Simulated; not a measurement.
## YbAl3: the effect of functional

The system is YbAl3.

```xyz
4
Lattice="4.2341 0.0000 0.0000 0.0000 4.2341 0.0000 0.0000 0.0000 4.2341" Properties=species:S:1:pos:R:3 pbc="T T T"
Yb    0.0000    0.0000    0.0000
Al    2.1170    0.0000    2.1170
Al    2.1170    2.1170    0.0000
Al    0.0000    2.1170    2.1170
```

The cell comes from a database or a generator and needn't be the stable form of this composition.

The cell isn't the ideal one: volume scaled by 0.96.

Alike in all runs:

| Property | Result |
| --- | --- |
| Program | unnamed code |
| Task | single point |
| Potentials or basis | built-in PAW |
| k mesh | 6 × 6 × 6 |
| Occupations | fermi-dirac, width 0.05 eV |
| Spin | collinear spin, ferromagnetic start |
| Starting moments | [1.0, 0.0, 0.0, 0.0] μB |

**Question.** One run gave: pressure -4.8 GPa. Which functional did it use?
A. LDA
B. PBEsol
C. r2SCAN

**Answer.** A.

```tsv
functional	cutoff	pressure (GPa)
LDA	420 eV (not typed: the program's choice for these potentials)	-4.8
PBEsol	420 eV (not typed: the program's choice for these potentials)	-2.6
r2SCAN	500 eV (not typed: the program's choice for these potentials)	-1.7
```

Caveats: the PAW data sets come from PBE, with cores solved anew for the run's functional, which leaves a small shift of forces and pressure; the starting moments weren't kept; the magnetic or orbital state may not be the lowest (some runs).

Wall times with 4 atoms in the input: PBEsol single point, 2.7 s on 2 threads of Arm Neoverse V2; LDA single point, 6.2 s on one thread of Intel Xeon at 2.3 GHz; r2SCAN single point, 9.9 s on 2 threads of Arm Neoverse V2. This isn't a like-for-like benchmark. The hosts were shared, so the times are rough. The program was a development build.
